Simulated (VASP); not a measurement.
# ScF3 (Pm-3m) in VASP: further runs

Aim: see how the results for ScF3 move with the level of theory and the settings. Levels: PBE, LDA, PBEsol, RPBE. Tasks: single point, relaxation of cell and atoms.

Program: VASP 6.6.1. These are calculated values, not measurements. Logs are shortened: lines on timing, memory, paths and dates and some standing lists are left out, and cuts for length are marked.

## Step 1: Starting point

It takes space group Pm-3m (No. 221, cubic). Conventional cell: a = 4.012 Å, b = 4.012 Å, c = 4.012 Å, α = 90.00°, β = 90.00°, γ = 90.00°. Sc (site symmetry m-3m) has 6 F at 2.01 Å as nearest neighbours. Around F (site symmetry 4/mmm) lie 2 Sc at 2.01 Å.

## Step 2: Single point, PBE

INCAR reads:

```
  PREC = Accurate
  ENCUT = 520
  EDIFF = 1E-6
  ISMEAR = 0
  SIGMA = 0.011
  LREAL = False
  LASPH = True
  NELM = 80
  ALGO = Normal
  ISIF = 2
  LWAVE = False
  LCHARG = False
  GGA = PE
  NBANDS = 24
```

KPOINTS reads:

```
regular mesh
0
Gamma
  7 7 7
```

POSCAR reads:

```
ScF3
1.0
    4.0124500000      0.0000000000      0.0000000000
    0.0000000000      4.0124500000      0.0000000000
    0.0000000000      0.0000000000      4.0124500000
Sc F
1 3
Direct
    0.0000000000      0.0000000000      0.0000000000
    0.0000000000      0.0000000000      0.5000000000
    0.0000000000      0.5000000000      0.0000000000
    0.5000000000      0.0000000000      0.0000000000
```

Potentials or basis: VASP PAW PBE potentials, release 64 (Sc_sv, F).

The run is started by

```sh
cat potpaw_PBE.64/Sc_sv/POTCAR potpaw_PBE.64/F/POTCAR > POTCAR
mpirun -np 1 vasp_std > vasp.out
```

OUTCAR:

```text
PREC = Accurate
   ENCUT = 520
   EDIFF = 1E-6
   ISMEAR = 0
   LREAL = False
   LASPH = True
   NELM = 80
   ISIF = 2
   GGA = PE

 ion  position               nearest neighbor table
   1  0.000  0.000  0.000-   2 2.01   3 2.01   4 2.01   2 2.01   3 2.01   4 2.01
   2  0.000  0.000  0.500-   1 2.01   1 2.01
   3  0.000  0.500  0.000-   1 2.01   1 2.01
   4  0.500  0.000  0.000-   1 2.01   1 2.01

  LATTYP: Found a simple cubic cell.
 ALAT       =     4.0124500000

  Lattice vectors:

 A1 = (   4.0124500000,   0.0000000000,   0.0000000000)
 A2 = (   0.0000000000,   4.0124500000,   0.0000000000)
 A3 = (   0.0000000000,   0.0000000000,   4.0124500000)

Analysis of symmetry for initial positions (statically):
=====================================================================
 Subroutine PRICEL returns:
 Original cell was already a primitive cell.

 Routine SETGRP: Setting up the symmetry group for a
 simple cubic supercell.

 Subroutine GETGRP returns: Found 48 space group operations
 (whereof 48 operations were pure point group operations)
 out of a pool of 48 trial point group operations.

The static configuration has the point symmetry O_h .

Analysis of symmetry for dynamics (positions and initial velocities):
=====================================================================
 Subroutine PRICEL returns:
 Original cell was already a primitive cell.

 Routine SETGRP: Setting up the symmetry group for a
 simple cubic supercell.

 Subroutine GETGRP returns: Found 48 space group operations
 (whereof 48 operations were pure point group operations)
 out of a pool of 48 trial point group operations.

The dynamic configuration has the point symmetry O_h .

 Subroutine INISYM returns: Found 48 space group operations
 (whereof 48 operations are pure point group operations),
 and found     1 'primitive' translations

----------------------------------------------------------------------------------------

                                     Primitive cell

  volume of cell :      64.5995

  direct lattice vectors                    reciprocal lattice vectors
     4.012450000  0.000000000  0.000000000     0.249224289  0.000000000  0.000000000
     0.000000000  4.012450000  0.000000000     0.000000000  0.249224289  0.000000000
     0.000000000  0.000000000  4.012450000     0.000000000  0.000000000  0.249224289

  length of vectors
     4.012450000  4.012450000  4.012450000     0.249224289  0.249224289  0.249224289

  position of ions in fractional coordinates (direct lattice)
     0.000000000  0.000000000  0.000000000
     0.000000000  0.000000000  0.500000000
     0.000000000  0.500000000  0.000000000
     0.500000000  0.000000000  0.000000000

  ion indices of the primitive-cell ions
   primitive index   ion index
                 1           1
                 2           2
                 3           3
                 4           4

----------------------------------------------------------------------------------------

 KPOINTS: regular mesh

Automatic generation of k-mesh.
 Grid dimensions read from file:
 generate k-points for:    7    7    7

 Generating k-lattice:

  Cartesian coordinates                     Fractional coordinates (reciprocal lattice)
     0.035603470  0.000000000  0.000000000     0.142857143  0.000000000  0.000000000
     0.000000000  0.035603470  0.000000000     0.000000000  0.142857143  0.000000000
     0.000000000  0.000000000  0.035603470     0.000000000  0.000000000  0.142857143

  Length of vectors
     0.035603470  0.035603470  0.035603470

  Shift w.r.t. Gamma in fractional coordinates (k-lattice)
     0.000000000  0.000000000  0.000000000

 Subroutine IBZKPT returns following result:
 ===========================================

 Found     20 irreducible k-points:

 Following reciprocal coordinates:
            Coordinates               Weight
  0.000000  0.000000  0.000000      1.000000
  0.142857  0.000000  0.000000      6.000000
  0.285714  0.000000  0.000000      6.000000
  0.428571  0.000000  0.000000      6.000000
[... 48 lines left out ...]
      5     -23.5623      2.00000
      6     -23.2979      2.00000
[... 16 lines left out ...]
     23      12.7215      0.00000
     24      12.7215      0.00000

 k-point     2 :       0.1429    0.0000    0.0000
  band No.  band energies     occupation
      1     -49.4420      2.00000
      2     -28.2007      2.00000
      3     -28.1097      2.00000
      4     -28.1097      2.00000
      5     -23.5159      2.00000
      6     -23.2967      2.00000
[... 16 lines left out ...]
     23      11.4427      0.00000
     24      12.9229      0.00000

 k-point     3 :       0.2857    0.0000    0.0000
  band No.  band energies     occupation
      1     -49.4399      2.00000
      2     -28.3864      2.00000
      3     -28.1079      2.00000
      4     -28.1079      2.00000
      5     -23.4807      2.00000
      6     -23.2943      2.00000
[... 16 lines left out ...]
     23       9.8337      0.00000
     24      13.4257      0.00000

 k-point     4 :       0.4286    0.0000    0.0000
  band No.  band energies     occupation
      1     -49.4383      2.00000
      2     -28.5217      2.00000
      3     -28.1065      2.00000
      4     -28.1065      2.00000
      5     -23.4696      2.00000
      6     -23.2925      2.00000
[... 16 lines left out ...]
     23       8.5122      0.00000
     24      13.9005      0.00000

 k-point     5 :       0.1429    0.1429    0.0000
  band No.  band energies     occupation
      1     -49.4411      2.00000
      2     -28.2008      2.00000
      3     -28.1989      2.00000
      4     -28.1089      2.00000
      5     -23.4581      2.00000
      6     -23.2123      2.00000
[... 343 lines left out ...]
 k-point    18 :       0.4286    0.2857    0.2857
  band No.  band energies     occupation
      1     -49.4324      2.00000
      2     -28.5153      2.00000
      3     -28.3800      2.00000
      4     -28.3774      2.00000
      5     -22.8708      2.00000
      6     -22.8003      2.00000
[... 16 lines left out ...]
     23       9.6694      0.00000
     24      10.9888      0.00000

 k-point    19 :       0.4286    0.4286    0.2857
  band No.  band energies     occupation
      1     -49.4308      2.00000
      2     -28.5137      2.00000
      3     -28.5132      2.00000
      4     -28.3770      2.00000
      5     -22.8345      2.00000
      6     -22.5465      2.00000
[... 16 lines left out ...]
     23      10.1335      0.00000
     24      10.3280      0.00000

 k-point    20 :       0.4286    0.4286    0.4286
  band No.  band energies     occupation
      1     -49.4292      2.00000
      2     -28.5122      2.00000
      3     -28.5114      2.00000
      4     -28.5114      2.00000
      5     -22.5502      2.00000
      6     -22.5369      2.00000
[... 16 lines left out ...]
     23      10.6413      0.00000
     24      11.3023      0.00000

------------------------ aborting loop because EDIFF is reached ----------------------------------------

  FORCE on cell =-STRESS in cart. coord.  units (eV):
  Direction    XX          YY          ZZ          XY          YZ          ZX
  --------------------------------------------------------------------------------------
  -------------------------------------------------------------------------------------
  Total        1.6936068      1.6936068      1.6936068      0.0000000      0.0000000      0.0000000
  in kB       42.0043507     42.0043507     42.0043507      0.0000000      0.0000000      0.0000000
  external PRESSURE =      42.0043507 kB  Pullay stress =       0.0000000 kB

 VOLUME and BASIS-vectors are now :
 -----------------------------------------------------------------------------
  energy-cutoff  :      520.00
  volume of cell :       64.60
      direct lattice vectors                 reciprocal lattice vectors
     4.012450000  0.000000000  0.000000000     0.249224289  0.000000000  0.000000000
     0.000000000  4.012450000  0.000000000     0.000000000  0.249224289  0.000000000
     0.000000000  0.000000000  4.012450000     0.000000000  0.000000000  0.249224289

 POSITION                                       TOTAL-FORCE (eV/Angst)
 -----------------------------------------------------------------------------------
      0.00000      0.00000      0.00000         0.000000      0.000000      0.000000
      0.00000      0.00000      2.00623         0.000000      0.000000      0.000000
      0.00000      2.00623      0.00000         0.000000      0.000000      0.000000
      2.00623      0.00000      0.00000         0.000000      0.000000      0.000000
 -----------------------------------------------------------------------------------
    total drift:                                0.000000      0.000000      0.000000

  FREE ENERGIE OF THE ION-ELECTRON SYSTEM (eV)
  ---------------------------------------------------
  free  energy   TOTEN  =       -27.5081251728 eV

  energy  without entropy=      -27.5081251728  energy(sigma->0) =      -27.50812517
```

It took 28 s on 1 thread of Intel Xeon Platinum 8488C (Sapphire Rapids), shared host; peak memory 0.17 GiB.

Results:

| Property | Result |
| --- | --- |
| Free energy | -27.5081 eV |
| Pressure | 4.2 GPa |
| Band gap on the k mesh | 6.35 eV, indirect (least direct gap 6.84 eV) |

Levels at points of the mesh, in eV from the valence-band top:
```tsv
k point	band 14	band 15	band 16	band 17	band 18	band 19
(0.00, 0.00, 0.00)	-0.49	-0.49	-0.49	6.35	6.35	6.35
```

Caveat: an odd mesh through Γ misses points on the zone boundary, where band edges often lie. PBE gaps usually lie below the measured ones, often by a third to a half.

## Step 3: Relaxation of cell and atoms, PBE

INCAR reads:

```
PREC = Accurate
ENCUT = 600
EDIFF = 1E-6
ISMEAR = -1
SIGMA = 0.05
LREAL = F
LASPH = T
NELM = 100
ALGO = Normal
ISIF = 3
LWAVE = F
LCHARG = F
GGA = PE
IBRION = 2
NSW = 60
EDIFFG = -0.01
```

KPOINTS reads:

```
Automatic mesh
0
Gamma
  7 7 7
```

POSCAR is that of step 2.

Potentials or basis: VASP PAW PBE potentials, release 64 (Sc_sv, F).

The run is started by

```sh
cat potpaw_PBE.64/Sc_sv/POTCAR potpaw_PBE.64/F/POTCAR > POTCAR
mpirun -np 1 vasp_std > vasp.out
```

Wall time 78 s (1 thread of Intel Xeon Platinum 8488C (Sapphire Rapids), shared host); peak memory 0.19 GiB.

It converged, with:

```
Free energy                            : -27.5486 eV
Relaxed volume                         : 16.84 Å³/atom
Relaxed cell                           : a = 4.069 Å, b = 4.069 Å, c = 4.069 Å, α = 90.00°, β = 90.00°, γ = 90.00°
Space group after relaxing (to 0.05 Å) : Pm-3m (No. 221)
Energy gained by relaxing              : 8.6 meV/atom
Ionic steps                            : 3
Pressure after relaxing                : 0.0 GPa
Band gap on the k mesh                 : 6.13 eV, indirect (least direct gap 6.61 eV)
```

The path:
```
step  energy change (eV)  largest force (eV/Å)  pressure (GPa)  volume (Å³)
   1              0.0000                0.0000            4.10        64.60
   2             -0.0288                0.0000           -1.47        68.54
   3             -0.0342                0.0000           -0.03        67.37
```

Final structure:
```
Sc F
1.0
     4.06907    0.00000    0.00000
     0.00000    4.06907    0.00000
     0.00000    0.00000    4.06907
Sc F
1 3
Direct
  0.00000 0.00000 0.00000
  0.00000 0.00000 0.50000
  0.00000 0.50000 0.00000
  0.50000 0.00000 0.00000
```

Levels at points of the mesh, in eV from the valence-band top:
```tsv
k point	band 13	band 14	band 15	band 16	band 17	band 18	band 19	band 20
(0.00, 0.00, 0.00)	-0.51	-0.48	-0.48	-0.48	6.13	6.13	6.13	7.60
```

Caveat: an odd mesh through Γ misses points on the zone boundary, where band edges often lie. Expect the measured gap to be larger: semilocal functionals such as PBE lack the derivative discontinuity.

## Step 4: Relaxation of cell and atoms, LDA

INCAR reads:

```
SYSTEM = ScF3
PREC = Accurate ; ENCUT = 600
EDIFF = 1E-6 ; ISMEAR = -1
SIGMA = 0.05 ; LREAL = .False.
LASPH = .True. ; NELM = 100
ALGO = Fast ; ISIF = 3
LWAVE = .False. ; LCHARG = .False.
GGA = CA ; IBRION = 2
NSW = 60 ; EDIFFG = -0.01
```

KPOINTS reads:

```
Automatic mesh
0
Gamma
  7 7 7
  0 0 0
```

POSCAR is that of step 3.

Potentials or basis: VASP PAW LDA potentials, release 64 (Sc_sv, F).

The run is started by

```sh
cat potpaw_LDA.64/Sc_sv/POTCAR potpaw_LDA.64/F/POTCAR > POTCAR
mpirun -np 1 vasp_std > vasp.out
```

Wall time 42 s (1 thread of Intel Xeon Platinum 8488C (Sapphire Rapids), shared host); peak memory 0.17 GiB.

Results (log left out):

- Free energy: -29.5976 eV
- Relaxed volume: 15.77 Å³/atom
- Relaxed cell: a = 3.980 Å, b = 3.980 Å, c = 3.980 Å, α = 90.00°, β = 90.00°, γ = 90.00°
- Space group after relaxing (to 0.05 Å): Pm-3m (No. 221)
- Energy gained by relaxing: 3.0 meV/atom
- Ionic steps: 3
- Pressure after relaxing: 0.0 GPa
- Band gap on the k mesh: 6.34 eV, indirect (least direct gap 6.84 eV)

Step by step:
```tsv
step	energy change (eV)	largest force (eV/Å)	pressure (GPa)	volume (Å³)
1	0.0000	0.0000	-2.45	64.60
2	-0.0089	0.0000	1.32	62.32
3	-0.0119	0.0000	-0.05	63.07
```

Final structure:
```xyz
4
Lattice="3.9805 0.0000 0.0000 0.0000 3.9805 0.0000 0.0000 0.0000 3.9805" Properties=species:S:1:pos:R:3 pbc="T T T"
Sc    0.0000    0.0000    0.0000
F     0.0000    0.0000    1.9902
F     0.0000    1.9902    0.0000
F     1.9902    0.0000    0.0000
```

Levels at points of the mesh, in eV from the valence-band top:
| k point | band 12 | band 13 | band 14 | band 15 | band 16 | band 17 | band 18 | band 19 | band 20 |
| --- | --- | --- | --- | --- | --- | --- | --- | --- | --- |
| (0.00, 0.00, 0.00) | -0.58 | -0.58 | -0.50 | -0.50 | -0.50 | 6.34 | 6.34 | 6.34 | 7.70 |

Caveat: an odd mesh through Γ misses points on the zone boundary, where band edges often lie. Zero-point motion and thermal expansion aren't in these numbers.

## Step 5: Relaxation of cell and atoms, PBEsol

INCAR reads:

```
PREC = Accurate ; ENCUT = 600
EDIFF = 1E-7 ; ISMEAR = -1
SIGMA = 0.05 ; LREAL = False
LASPH = True ; NELM = 80
ALGO = Normal ; ISIF = 3
LWAVE = False ; LCHARG = False
GGA = PS ; IBRION = 2
NSW = 60 ; EDIFFG = -0.02
```

KPOINTS reads:

```
regular mesh
0
Gamma
  7 7 7
```

POSCAR is that of step 4.

Potentials or basis: VASP PAW PBE potentials, release 64 (Sc_sv, F).

The run is started by

```sh
cat potpaw_PBE.64/Sc_sv/POTCAR potpaw_PBE.64/F/POTCAR > POTCAR
mpirun -np 1 vasp_std > vasp.out
```

Wall time 52 s (1 thread of Intel Xeon Platinum 8488C (Sapphire Rapids), shared host); peak memory 0.19 GiB.

Results (log left out):

- Free energy: -28.3103 eV
- Relaxed volume: 16.31 Å³/atom
- Relaxed cell: a = 4.026 Å, b = 4.026 Å, c = 4.026 Å, α = 90.00°, β = 90.00°, γ = 90.00°
- Space group after relaxing (to 0.05 Å): Pm-3m (No. 221)
- Energy gained by relaxing: 0.5 meV/atom
- Ionic steps: 3
- Pressure after relaxing: 0.0 GPa
- Band gap on the k mesh: 6.25 eV, indirect (least direct gap 6.74 eV)

The path:
| step | energy change (eV) | largest force (eV/Å) | pressure (GPa) | volume (Å³) |
| --- | --- | --- | --- | --- |
| 1 | 0.0000 | 0.0000 | 0.97 | 64.60 |
| 2 | -0.0016 | 0.0000 | -0.40 | 65.52 |
| 3 | -0.0019 | 0.0000 | -0.01 | 65.25 |

Final structure:
```
CELL_PARAMETERS angstrom
4.02579 0.00000 0.00000
0.00000 4.02579 0.00000
0.00000 0.00000 4.02579
ATOMIC_POSITIONS crystal
Sc 0.00000 0.00000 0.00000
F 0.00000 0.00000 0.50000
F 0.00000 0.50000 0.00000
F 0.50000 0.00000 0.00000
```

Levels at points of the mesh, in eV from the valence-band top:
```tsv
k point	band 14	band 15	band 16	band 17	band 18	band 19
(0.00, 0.00, 0.00)	-0.49	-0.49	-0.49	6.25	6.25	6.25
```

Caveat: the PAW data sets were made with another functional, which shifts forces and pressure a little; an odd mesh through Γ misses points on the zone boundary, where band edges often lie.

## Step 6: Relaxation of cell and atoms, RPBE

INCAR reads:

```
PREC     = Accurate       # precision mode
ENCUT    = 600            # plane-wave cutoff, eV
EDIFF    = 1E-7           # SCF threshold, eV
ISMEAR   = -1             # smearing method
SIGMA    = 0.05           # smearing width, eV
LREAL    = False          # projectors in reciprocal space
LASPH    = True           # aspherical terms in the spheres
NELM     = 100            # most SCF steps
ALGO     = Fast           # electronic algorithm
ISIF     = 3              # what is computed and relaxed
LWAVE    = False          # write WAVECAR
LCHARG   = False          # write CHGCAR
GGA      = RP             # functional
IBRION   = 2              # ionic algorithm
NSW      = 60             # ionic steps
EDIFFG   = -0.005         # ionic threshold
```

KPOINTS is that of step 5.

POSCAR is that of step 5.

Potentials or basis: VASP PAW PBE potentials, release 64 (Sc_sv, F).

The run is started by

```sh
cat potpaw_PBE.64/Sc_sv/POTCAR potpaw_PBE.64/F/POTCAR > POTCAR
mpirun -np 1 vasp_std > vasp.out
```

Wall time 50 s (1 thread of Intel Xeon Platinum 8488C (Sapphire Rapids), shared host); peak memory 0.2 GiB.

Results (log left out):

```yaml
Free_energy: -26.5554 eV
Relaxed_volume: 17.38 Å³/atom
Relaxed_cell: a = 4.112 Å, b = 4.112 Å, c = 4.112 Å, α = 90.00°, β = 90.00°, γ = 90.00°
Space_group_after_relaxing_to_0.05_Å: Pm-3m (No. 221)
Energy_gained_by_relaxing: 25.4 meV/atom
Ionic_steps: 3
Pressure_after_relaxing: 0.0 GPa
Band_gap_on_the_k_mesh: 6.01 eV, indirect (least direct gap 6.48 eV)
```

The path:
```tsv
step	energy change (eV)	largest force (eV/Å)	pressure (GPa)	volume (Å³)
1	0.0000	0.0000	7.06	64.60
2	-0.0885	0.0000	-2.11	71.48
3	-0.1016	0.0000	0.01	69.52
```

Final structure:
```
Sc F
1.0
     4.11189    0.00000    0.00000
     0.00000    4.11189    0.00000
     0.00000    0.00000    4.11189
Sc F
1 3
Direct
  0.00000 0.00000 0.00000
  0.00000 0.00000 0.50000
  0.00000 0.50000 0.00000
  0.50000 0.00000 0.00000
```

Levels at points of the mesh, in eV from the valence-band top:
| k point | band 13 | band 14 | band 15 | band 16 | band 17 | band 18 | band 19 | band 20 |
| --- | --- | --- | --- | --- | --- | --- | --- | --- |
| (0.00, 0.00, 0.00) | -0.47 | -0.47 | -0.47 | -0.47 | 6.01 | 6.01 | 6.01 | 7.87 |

Caveat: the PAW data sets were made with another functional, which shifts forces and pressure a little; an odd mesh through Γ misses points on the zone boundary, where band edges often lie. Zero-point motion and thermal expansion aren't in these numbers.

## Step 7: Summary

| task | level | potentials or basis | cell | cutoff (eV) | smearing | gap on the mesh (eV) | pressure (GPa) | relaxed volume (Å³/atom) |
| --- | --- | --- | --- | --- | --- | --- | --- | --- |
| single point | PBE | VASP PAW PBE potentials, release 64 (Sc_sv, F) | as given | 520 | gaussian 0.011 eV | 6.35 | 4.2 | - |
| relaxation of cell and atoms | PBE | VASP PAW PBE potentials, release 64 (Sc_sv, F) | relaxed | 600 | fermi-dirac 0.05 eV | 6.13 | 0.0 | 16.84 |
| relaxation of cell and atoms | LDA | VASP PAW LDA potentials, release 64 (Sc_sv, F) | relaxed | 600 | fermi-dirac 0.05 eV | 6.34 | 0.0 | 15.77 |
| relaxation of cell and atoms | PBEsol | VASP PAW PBE potentials, release 64 (Sc_sv, F) | relaxed | 600 | fermi-dirac 0.05 eV | 6.25 | 0.0 | 16.31 |
| relaxation of cell and atoms | RPBE | VASP PAW PBE potentials, release 64 (Sc_sv, F) | relaxed | 600 | fermi-dirac 0.05 eV | 6.01 | 0.0 | 17.38 |

Alike in all rows: no spin polarisation; k mesh 7 × 7 × 7.

Caveats: an odd mesh through Γ misses points on the zone boundary, where band edges often lie; the PAW data sets were made with another functional, which shifts forces and pressure a little (some runs).

Absolute energies hang on the potentials; compare differences alone.
